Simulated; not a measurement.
Crystal: CoH.

```
Co H
1.0
     0.00000    1.84296    1.84296
     1.84296    0.00000    1.84296
     1.84296    1.84296    0.00000
Co H
1 1
Direct
  0.00000 0.00000 0.00000
  0.50000 0.50000 0.50000
```

The cell comes from a database or a generator and needn't be the stable form of this composition.

Base run:

- Program: an electronic-structure code
- Functional: PBE
- Potentials or basis: built-in PAW
- Cutoff: 420 eV (not typed: the program's choice for these potentials)
- k mesh: 10 × 10 × 10
- Occupations: fermi-dirac, width 0.05 eV
- Spin: collinear spin, ferromagnetic start
- Starting moments: [1.0, 0.0] μB
- Fixed moment: 1 μB

Its results: pressure 1.2 GPa; site moments Co +1.00; H -0.02 μB.

Question: After a change of settings the same cell gave: pressure 18.2 GPa; site moments Co +1.83; H +0.03 μB. Which change was it?
A. fixed moment from 1 μB to 0.5 μB; moments at the start from [1.0, 0.0] to [0.5, 0.0]
B. fixed moment from 1 μB to 3 μB; moments at the start from [1.0, 0.0] to [3.0, 0.0]
C. fixed moment from 1 μB to 2.5 μB; moments at the start from [1.0, 0.0] to [2.5, 0.0]
D. fixed moment from 1 μB to 2 μB; moments at the start from [1.0, 0.0] to [2.0, 0.0]

Answer: D.

Caveats: the total moment is fixed, so each spin has its own Fermi level; the thresholds are loose for stress.

Timing: 7 timed runs behind this (PBE single point; inputs of 2 atoms) needed 0.69 to 0.9 s of wall time each (median 0.73 s), on 2 threads of Arm Neoverse V2. Launch command: `dft run input.yaml --threads 2 --pin off --max-ram 5632MiB --backend cpu --events-out ev --progress --plain --runs-dir out`. The hosts were shared with other jobs. The program was a development build.
